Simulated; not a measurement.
# MnSe (Fm-3m): which electronic and magnetic state is lowest

Aim: start MnSe (Fm-3m) from several magnetic orders or shell fillings at one geometry and see which ends lowest.

The COD entry's cell or inner coordinates are ideal or old and differ from later refinements, so a difference from it is no clean test against experiment.

Computed with an electronic-structure code (DFT PBE, scalar-relativistic, plane waves, PAW, unless a step's input says otherwise).

## Step 1: The starting structure

It takes space group Fm-3m (No. 225, cubic). The conventional cell has a = 5.448 Å, b = 5.448 Å, c = 5.448 Å, α = 90.00°, β = 90.00°, γ = 90.00°. Mn (site symmetry m-3m) is surrounded by 6 Se at 2.72 Å. Se (site symmetry m-3m) is surrounded by 6 Mn at 2.72 Å.

Structure file:

```
CELL_PARAMETERS angstrom
0.00000 2.72400 2.72400
2.72400 0.00000 2.72400
2.72400 2.72400 0.00000
ATOMIC_POSITIONS crystal
Mn 0.00000 0.00000 0.00000
Se 0.50000 0.50000 0.50000
```

The cell is the deposited one, not relaxed. At PBE, an earlier run found -1.32 GPa for this cell of 20.213 Å³/atom (10×10×10 mesh), a metal on this mesh, moments in the atoms' spheres Mn 4.29; Se 0.12 μB.

## Step 2: No spin polarisation

The input, input.yaml:

```yaml
crystal:
  lattice:
    - [0.0, 2.7239995766, 2.7239995766]
    - [2.7239995766, 0.0, 2.7239995766]
    - [2.7239995766, 2.7239995766, 0.0]
  atoms:
    - { symbol: Mn, position: [0.0, 0.0, 0.0] }
    - { symbol: Se, position: [0.5, 0.5, 0.5] }
basis:
  ecutwfc: 420
  ecutrho_ratio: 4
kpoints:
  mp_grid: { grid: [10, 10, 10] }
hamiltonian:
  xc: pbe
scf:
  occupations: { method: gaussian, width: 0.05 }
output:
  forces: true
  stress: true
  eigenvalues: true
```

On the command line:

```bash
$ dft run input.yaml --threads 4 --pin off --max-ram 9216MiB --backend cpu --events-out ev --progress --plain --runs-dir out
```

The log of the run, cut to the lines that bear on the results:

```text
Warning: RAYON_NUM_THREADS=4 ignored (pool sized by the plan → 4); use --threads N
[...]
Pseudopotentials: kind: paw
Pseudopotential: Mn, paw, valence charge 15, recommended cutoff 420 eV (normal), Mn.paw
Pseudopotential: Se, paw, valence charge 16, recommended cutoff 420 eV (normal), Se.paw
Functional definition: PBE
[...]
Crystal: 2 atoms, lattice volume = 40.425 Å³
Basis set: ecut = 420 eV, 749 PW (Γ), exchange–correlation on 54×54×54 points (8 copies of the dense FFT grid, shifted against one another)
Bands: 20, of which v1, the nominal top of the filled ones, is band 16 counted from 1 (15 counted from 0)
Symmetry: 48 space group operations
Space group: Fm-3m (ITA 225), of the structure as read, at distance tolerance 3.4e-5 Å
k-points: 47 of 1000
[...]
SCF iter   1: F=—  HF=-9366.272671 eV  |F-HF|=—  |Δ(HF+E_count)|=         —  Δρ=7.76e-4  dr2=2.51e-4  ethr=1.77e-3  ⟨swp⟩=5.1  Hψ=3825  notcnv=0
[...]
SCF iter   6: F=-9366.273106 eV  HF=-9366.273106 eV  |F-HF|=1.58e-9  |Δ(HF+E_count)|=   2.70e-8  Δρ=5.80e-6  dr2=1.79e-8  ethr=3.23e-10  ⟨swp⟩=5.4  Hψ=3892  notcnv=0
[...]
SCF converged after 6 iterations
Free energy (F): -9366.273106 eV
[...]
E sigma→0 (E₀):  -9366.262936 eV
Entropy (-TS):   -0.020340 eV (-10.170 meV/atom)
Fermi energy:    10.474260 eV
[...]
--- Forces (eV/Å), atoms counted from 1 ---
  atom   1  Mn     0.00000000    -0.00000000     0.00000000
  atom   2  Se     0.00000000     0.00000000    -0.00000000
[...]
--- Stress (GPa, compression-positive) ---
      -18.235273       0.000000       0.000000
        0.000000     -18.235273       0.000000
        0.000000       0.000000     -18.235273
  P = ⅓ Tr σ = -18.2353 GPa (-182.353 kbar)
--- Band table (eV; the first three rows and the last of 47) ---
  k-point 0: bands = ["-68.3931", "-37.7821", "-37.7821", "-37.7779", "-37.7779", "-37.7779", "-37.1809", "-37.1809", "-37.1809", "-3.7428", "9.2816", "9.2816", "9.2816", "9.7430", "9.7430", "9.7430", "9.8163", "9.8163", "12.4353", "19.7592"]
[...]
```

Wall time 1.1 s (4 threads of Intel Xeon Platinum 8259CL at 2.50GHz (Skylake/Cascade Lake), shared host); peak memory 0.42 GiB.

In short: volume 20.213 Å³/atom, pressure -18.24 GPa, metallic.

## Step 3: Antiferromagnetic, doubled cell, propagation vector (0, 0, 1/2)

The input, input.yaml:

```yaml
crystal:
  lattice:
    - [0.0, 2.7239995766, 2.7239995766]
    - [2.7239995766, 0.0, 2.7239995766]
    - [5.4479991532, 5.4479991532, 0.0]
  atoms:
    - { symbol: Mn, position: [0.0, 0.0, 0.0], spin: 5.0 }
    - { symbol: Se, position: [0.5, 0.5, 0.25] }
    - { symbol: Mn, position: [0.0, 0.0, 0.5], spin: -5.0 }
    - { symbol: Se, position: [0.5, 0.5, 0.75] }
basis:
  ecutwfc: 420
  ecutrho_ratio: 4
kpoints:
  mp_grid: { grid: [10, 10, 5] }
hamiltonian:
  xc: pbe
scf:
  occupations: { method: gaussian, width: 0.05 }
output:
  forces: true
  stress: true
  eigenvalues: true
  populations: true
  write_density: true
  write_potential: true
  elf: true
  volumetric_format: npy
magnetization:
  spin_polarized: true
```

On the command line:

```bash
$ dft run input.yaml --threads 4 --pin off --max-ram 9216MiB --backend cpu --events-out ev --progress --plain --runs-dir out
```

The log of the run:

```text
Warning: RAYON_NUM_THREADS=4 ignored (pool sized by the plan → 4); use --threads N
Engine: dft, x86_64-unknown-linux-gnu
Pseudopotentials: kind: paw
Pseudopotential: Mn, paw, valence charge 15, recommended cutoff 420 eV (normal), Mn.paw
Pseudopotential: Se, paw, valence charge 16, recommended cutoff 420 eV (normal), Se.paw
Functional definition: PBE
  parameter kappa = 0.804
  parameter beta = 0.06672455060314922
  exchange = pbe_x(kappa = kappa, mu = beta*pi^2/3)
  correlation = pbe_c(beta = beta)
Crystal: 4 atoms, lattice volume = 80.850 Å³
Basis set: ecut = 420 eV, 1545 PW (Γ), exchange–correlation on 54×54×108 points (8 copies of the dense FFT grid, shifted against one another)
Bands: 44, of which v1, the nominal top of the filled ones, is band 31 counted from 1 (30 counted from 0)
Symmetry: 12 space group operations
Space group: R-3m (ITA 166), of the structure as read, at distance tolerance 4.3e-5 Å
Magnetic group: BNS 166.102 (UNI 1332), of the structure as read, at distance tolerance 4.3e-5 Å
k-points: 58 of 500
Non-local potential: Mn, projectors of the file, l = 0: 3, l = 1: 2, l = 2: 3, l = 3: 1
Non-local potential: Se, projectors of the file, l = 0: 2, l = 1: 2, l = 2: 3, l = 3: 1
PAW form: soft (Blöchl's): semilocal exchange-correlation on the pseudo side does not see the compensation charge
PAW one-centre angular grid: Mn, 590 points (default); XC on 64 Gauss nodes
PAW one-centre angular grid: Se, 590 points (default); XC on 64 Gauss nodes
Initial density: superposition of atomic densities (chi_scale 0.1, normalization cell, long waves kept (reshape's long-wave potential 0.00 eV rms))
Starting moments: Σ|m| = 10 μB on 2 of 4 sites
Starting magnetic order: antiferromagnet; a translation exchanges its spin sublattices: spin-degenerate at every k-point
Initial wavefunctions: pseudopotential atomic-orbital guess
Functional: x = pbe(κ = 0.804, μ = 0.2195149727645171), c = pbe(β = 0.06672455060314922)
SCF iter   1: F=—  HF=-18739.143479 eV  |F-HF|=—  |Δ(HF+E_count)|=         —  Δρ=7.98e-2 (↑7.98e-2 ↓7.98e-2)  dr2=1.89e1  dr2_m=5.36e-1  M=0.000 μB ∫|m|=8.256 μB  β_m=0.30  ethr=3.10e-3  ⟨swp⟩=5.0  Hψ=8757  notcnv=0  defer=32
Mixer restart at iter 1: flushing history
preconditioner: auto → Kerker (q_TF=auto, 2.610 Å⁻¹)  [metal: Δε(μ)=0.023 eV  Ē_g=8.976 eV  σ=0.050 eV  W_gap=0.25  n_scr=28 (ndim 8)  ℏωp=21.1 eV  f_vac=0.000  D(μ)=2.29/eV (n_scr^D=16)]
spin=Collinear: Kerker preconditioning applied to the charge; magnetization (m = ρ↑ − ρ↓) channel mixes plain (no charge-response kernel on spin).
SCF iter   2: F=—  HF=-18737.993018 eV  |F-HF|=—  |Δ(HF+E_count)|=    1.15e0  Δρ=3.44e-2 (↑3.44e-2 ↓3.44e-2)  dr2=4.06e0  dr2_m=1.63e-1  M=0.000 μB ∫|m|=8.637 μB  β_m=0.40  ethr=3.10e-3  ⟨swp⟩=3.0  Hψ=5386  notcnv=0  defer=393
preconditioner: auto → Resta (q_TF=auto, 2.610 Å⁻¹)  ε∞=6.3  [insulator: Δε(μ)=0.050 eV  Ē_g=9.120 eV  σ=0.050 eV  W_gap=0.52  n_scr=28 (ndim 8)  ℏωp=21.1 eV  f_vac=0.000  D(μ)=0.32/eV (n_scr^D=0)  ε∞_Penn≈6.3]
spin=Collinear: Resta preconditioning applied to the charge; magnetization (m = ρ↑ − ρ↓) channel mixes plain (no charge-response kernel on spin).
SCF iter   3: F=—  HF=-18737.520714 eV  |F-HF|=—  |Δ(HF+E_count)|=   4.72e-1  Δρ=1.33e-2 (↑1.33e-2 ↓1.33e-2)  dr2=4.94e-1  dr2_m=4.45e-2  M=0.000 μB ∫|m|=8.772 μB  β_m=0.63  ethr=3.10e-3  ⟨swp⟩=2.5  Hψ=3823  notcnv=0  defer=379
SCF iter   4: F=—  HF=-18737.319511 eV  |F-HF|=—  |Δ(HF+E_count)|=   2.01e-1  Δρ=6.99e-3 (↑6.99e-3 ↓6.99e-3)  dr2=9.75e-2  dr2_m=5.73e-3  M=0.000 μB ∫|m|=8.899 μB  β_m=0.77  ethr=7.97e-4  ⟨swp⟩=3.1  Hψ=4160  notcnv=0  defer=381
SCF iter   5: F=—  HF=-18737.342255 eV  |F-HF|=—  |Δ(HF+E_count)|=   2.27e-2  Δρ=2.13e-3 (↑2.13e-3 ↓2.13e-3)  dr2=8.91e-3  dr2_m=6.68e-4  M=0.000 μB ∫|m|=8.914 μB  β_m=0.88  ethr=1.57e-4  ⟨swp⟩=2.2  Hψ=3491  notcnv=0  defer=375
SCF iter   6: F=—  HF=-18737.344134 eV  |F-HF|=—  |Δ(HF+E_count)|=   1.88e-3  Δρ=2.10e-4 (↑2.10e-4 ↓2.10e-4)  dr2=1.30e-4  dr2_m=6.15e-7  M=0.000 μB ∫|m|=8.919 μB  β_m=0.94  ethr=1.44e-5  ⟨swp⟩=2.0  Hψ=3657  notcnv=0  defer=377
SCF iter   7: F=—  HF=-18737.344242 eV  |F-HF|=—  |Δ(HF+E_count)|=   1.08e-4  Δρ=9.59e-5 (↑9.59e-5 ↓9.59e-5)  dr2=2.81e-5  dr2_m=1.86e-7  M=0.000 μB ∫|m|=8.921 μB  β_m=0.79  ethr=2.10e-7  ⟨swp⟩=2.0  Hψ=4134  notcnv=0  defer=379
SCF iter   8: F=—  HF=-18737.344226 eV  |F-HF|=—  |Δ(HF+E_count)|=   1.57e-5  Δρ=3.40e-5 (↑3.40e-5 ↓3.40e-5)  dr2=2.40e-6  dr2_m=1.77e-7  M=0.000 μB ∫|m|=8.920 μB  β_m=0.90  ethr=4.52e-8  ⟨swp⟩=2.0  Hψ=4065  notcnv=0  defer=379
SCF iter   9: F=—  HF=-18737.344228 eV  |F-HF|=—  |Δ(HF+E_count)|=   2.40e-6  Δρ=7.42e-6 (↑7.42e-6 ↓7.42e-6)  dr2=1.71e-7  dr2_m=2.11e-9  M=0.000 μB ∫|m|=8.920 μB  β_m=0.95  ethr=3.87e-9  ⟨swp⟩=2.0  Hψ=3511  notcnv=0  defer=379
SCF iter  10: F=-18737.344228 eV  HF=-18737.344228 eV  |F-HF|=1.88e-8  |Δ(HF+E_count)|=   3.12e-8  Δρ=3.31e-6 (↑3.31e-6 ↓3.31e-6)  dr2=2.55e-8  dr2_m=3.37e-9  M=0.000 μB ∫|m|=8.920 μB  ethr=1.61e-10  ⟨swp⟩=11.9  Hψ=18472  notcnv=0
SCF 1 converged in 10 iterations: F = -18737.344228 eV  dr2 = 2.55e-8
SCF converged after 10 iterations
Magnetization: 0.0000 μB (31.0000 up, 31.0000 down)
Absolute magnetization: 8.9259 μB (∫|ρ↑−ρ↓|, with the PAW one-centre terms)
Spin contamination: 4.6858 ħ² per cell (⟨S²⟩ above its minimum at these occupations)
Per-site moments (μB) at R_I (Å): [(4.203436757706187, 1.1236498253474996), (-1.2813469965775916e-15, 1.1236498253475), (-4.203436757706186, 1.1236498253475), (1.3027809569678803e-15, 1.1236498253474996)]
Free energy (F): -18737.344228 eV
Harris-Foulkes:  -18737.344228 eV  (|F-HF|=1.88e-8)
Internal energy: -18737.344228 eV  (E = F + TS)
E sigma→0 (E₀):  -18737.344228 eV
Fermi energy:    11.065547 eV
--- Per-component energies (eV) ---
  E_band       = -1296.385187
  E_kinetic    = 836.514794
  E_local      = -8833.093990  (includes V_loc(G=0)·N_el)
  E_nonlocal   = -685.366861
  E_hartree    = 4024.299322
  E_xc         = -429.978585
  E_vxc        = -479.577897  (∫ρ·V_xc dr)
  E_paw        = -6438.289550  (= ΣΔE_a)
  E_vpaw       = -183.450462  (= ΣTr[D̂ρ^β])
  E_aug_tail   = -0.001091  (compensation charges beyond the density's cutoff)
  E_ewald      = -7211.428268
  E_smearing   = -0.000000  (= −TS)
  E_closure    = -0.000000  (closes the sum)
  Σ components = -18737.344228   (vs F -18737.344228, Δ=0.00e0)
--- Forces (eV/Å), atoms counted from 1 ---
  atom   1  Mn    -0.00000000     0.00000000     0.00000000
  atom   2  Se     0.00000000     0.00000000    -0.00000000
  atom   3  Mn     0.00000000     0.00000000     0.00000000
  atom   4  Se    -0.00000000    -0.00000000     0.00000000
  max |Σ_I F_I| component: 2.02e-28 eV/Å
--- Stress (GPa, compression-positive) ---
       -1.762505      -0.086716       0.086716
       -0.086716      -1.762505       0.086716
        0.086716       0.086716      -1.762505
  P = ⅓ Tr σ = -1.7625 GPa (-17.625 kbar)
--- Band table (eV; the first three rows and the last of 116) ---
  k-point 0 ↑: bands = ["-70.8004", "-66.2121", "-39.5579", "-39.5579", "-39.5570", "-36.7985", "-36.7985", "-36.7982", "-36.7982", "-36.7938", "-36.7938", "-36.7934", "-36.7934", "-36.7921", "-36.7919", "-35.0597", "-35.0597", "-35.0465", "-3.2901", "-2.1610", "4.6412", "6.9283", "6.9283", "7.9452", "7.9452", "8.1058", "9.5450", "9.5450", "9.7157", "9.7157", "9.7210", "11.8601", "11.8601", "11.9273", "12.6229", "13.2830", "13.2830", "13.8495", "16.4643", "16.4643", "19.6118", "19.8892", "19.8892", "19.9588"]
  k-point 1 ↑: bands = ["-70.8004", "-66.2122", "-39.5579", "-39.5579", "-39.5571", "-36.7987", "-36.7987", "-36.7980", "-36.7980", "-36.7938", "-36.7938", "-36.7934", "-36.7934", "-36.7921", "-36.7919", "-35.0598", "-35.0598", "-35.0466", "-3.2033", "-2.2979", "4.9746", "6.9744", "6.9744", "7.9489", "7.9489", "7.9888", "8.9972", "9.0448", "9.0448", "10.2502", "10.2502", "11.8443", "11.8443", "11.9211", "13.1375", "13.1375", "13.3553", "14.1089", "16.8127", "16.8127", "18.8616", "19.4234", "19.7713", "19.7713"]
  k-point 2 ↑: bands = ["-70.8004", "-66.2122", "-39.5579", "-39.5579", "-39.5571", "-36.7989", "-36.7989", "-36.7979", "-36.7979", "-36.7937", "-36.7937", "-36.7935", "-36.7935", "-36.7921", "-36.7920", "-35.0598", "-35.0598", "-35.0466", "-2.9606", "-2.6177", "5.8430", "7.0611", "7.0611", "7.1815", "7.9562", "7.9562", "8.4313", "8.6682", "8.6682", "10.6955", "10.6955", "11.8113", "11.8113", "11.8319", "12.9027", "12.9027", "14.3678", "14.6649", "17.6857", "17.6857", "18.0074", "18.6651", "18.8851", "18.8851"]
  k-point 57 ↓: bands = ["-70.8002", "-66.2120", "-39.5603", "-39.5598", "-39.5569", "-36.7985", "-36.7984", "-36.7981", "-36.7980", "-36.7937", "-36.7936", "-36.7935", "-36.7934", "-36.7917", "-36.7917", "-35.0638", "-35.0628", "-35.0451", "-2.0624", "-1.9588", "5.5021", "5.9201", "6.2889", "6.5877", "6.8931", "7.1429", "8.1906", "8.3612", "8.5860", "9.1598", "9.8910", "11.8741", "12.1503", "12.2918", "12.2971", "13.0240", "14.7862", "15.7323", "16.9359", "17.9830", "18.3264", "18.6565", "18.7044", "18.9667"]
--- Löwdin populations: 4 sites ---
  site symbol       q [e]    m [muB]
     0     Mn     14.0282     4.4115
     1     Se     16.8449    -0.0000
     2     Mn     14.0282    -4.4115
     3     Se     16.8449    -0.0000
  spilling = 0.004096 (of n_electrons = 62.000000)
```

Wall time 9.1 s (4 threads of Intel Xeon Platinum 8259CL at 2.50GHz (Skylake/Cascade Lake), shared host); peak memory 0.69 GiB.

Read off: volume 20.213 Å³/atom, pressure -1.76 GPa, mesh gap 0.74 eV, moments in the atoms' spheres Mn 4.20, -4.20 μB.

Spin moments on the atoms, as numbers (put along z; the direction is arbitrary without spin–orbit coupling):

| atom | x (μB) | y (μB) | z (μB) |
| --- | --- | --- | --- |
| Mn1 | 0.00 | 0.00 | 4.20 |
| Mn3 | 0.00 | 0.00 | -4.20 |

Density in a lattice plane of the grid's cell (edges 3.85 and 7.70 Å, at 0.000 of the third edge), which holds Mn.

Ten even steps from ' ' (0.08 e/Å³) to '@' (28.69 e/Å³):
```
====..                ..
                        
                        
                        
                        
                        
                        
                        
==..                ..==
@@++..              ..++
====..                ..
                        
                        
                        
                        
                        
                        
                        
==..                ..==
@@++..              ..++
```
Columns run along the first of these edges and rows up along the second, over one cell in 12 and 20 even steps from the bottom left corner. Atoms in the plane (fractional): Mn at (0.00, 0.00), Mn at (0.00, 0.50).

ELF in the same plane.

Values, 12 rows by 6 columns:
```
0.49 0.48 0.12 0.19 0.19 0.12
0.11 0.12 0.11 0.19 0.31 0.19
0.12 0.19 0.19 0.12 0.19 0.19
0.11 0.19 0.31 0.19 0.11 0.11
0.49 0.13 0.19 0.19 0.12 0.48
0.90 0.48 0.11 0.12 0.11 0.48
0.49 0.48 0.12 0.19 0.19 0.13
0.11 0.11 0.11 0.19 0.31 0.19
0.12 0.19 0.19 0.12 0.19 0.19
0.11 0.19 0.31 0.19 0.11 0.12
0.49 0.12 0.19 0.19 0.12 0.48
0.90 0.49 0.11 0.12 0.11 0.49
```
Columns run along the first of these edges and rows up along the second, over one cell in 6 and 12 even steps from the bottom left corner. Atoms in the plane (fractional): Mn at (0.00, 0.00), Mn at (0.00, 0.50).

Both are smooth fields of the valence electrons: close to the nuclei they are not physical.

Spin density (up less down) in a lattice plane of the grid's cell (edges 3.85 and 7.70 Å, at 0.000 of the third edge), which holds Mn.

Ten even steps from ' ' (-8.24 e/Å³) to '@' (8.77 e/Å³):
```
**##++++============++++
++++++++================
========================
========================
========================
========================
========================
========================
::==================--::
  ::==================::
::::--==================
========================
========================
========================
========================
========================
========================
++================++++++
**++++============++++##
@@##++==============++##
```
Columns run along the first of these edges and rows up along the second, over one cell in 12 and 20 even steps from the bottom left corner. Atoms in the plane (fractional): Mn at (0.00, 0.00), Mn at (0.00, 0.50).

Maxima of ELF outside the ion cores: 0.80 in the shell around Se, 0.9 Å from Se.

ELF in the plane through atom 1 (Mn) and two of its nearest Se neighbours, 7.2 Å on a side, that atom in the middle and its first bond to the right.

Values, 10 rows by 13 columns:
```
0.11 0.20 0.20 0.11 0.40 0.75 0.80 0.75 0.41 0.12 0.19 0.21 0.11
0.23 0.81 0.79 0.21 0.66 0.70 0.13 0.70 0.67 0.20 0.78 0.81 0.23
0.12 0.33 0.30 0.11 0.50 0.77 0.77 0.78 0.50 0.12 0.32 0.33 0.11
0.40 0.64 0.64 0.37 0.12 0.22 0.25 0.22 0.12 0.36 0.64 0.65 0.41
0.78 0.58 0.60 0.77 0.24 0.38 0.73 0.39 0.23 0.77 0.61 0.56 0.78
0.78 0.56 0.61 0.77 0.23 0.39 0.73 0.38 0.24 0.77 0.60 0.58 0.78
0.41 0.65 0.64 0.36 0.12 0.22 0.25 0.22 0.12 0.37 0.64 0.64 0.40
0.11 0.33 0.32 0.12 0.50 0.78 0.77 0.77 0.50 0.11 0.30 0.33 0.12
0.23 0.81 0.78 0.20 0.67 0.70 0.13 0.70 0.66 0.21 0.79 0.81 0.23
0.11 0.21 0.19 0.12 0.41 0.75 0.80 0.75 0.40 0.11 0.20 0.20 0.11
```
Atoms in the plane (Å from the middle): Se (2.7, 0.0), Se (0.0, -2.7), Mn (2.7, -2.7), Se (0.0, 2.7), Se (-2.7, 0.0), Mn (2.7, 2.7), Mn (0.0, 0.0), Mn (-2.7, -2.7), Mn (-2.7, 2.7).

[end of part 1 of 2]
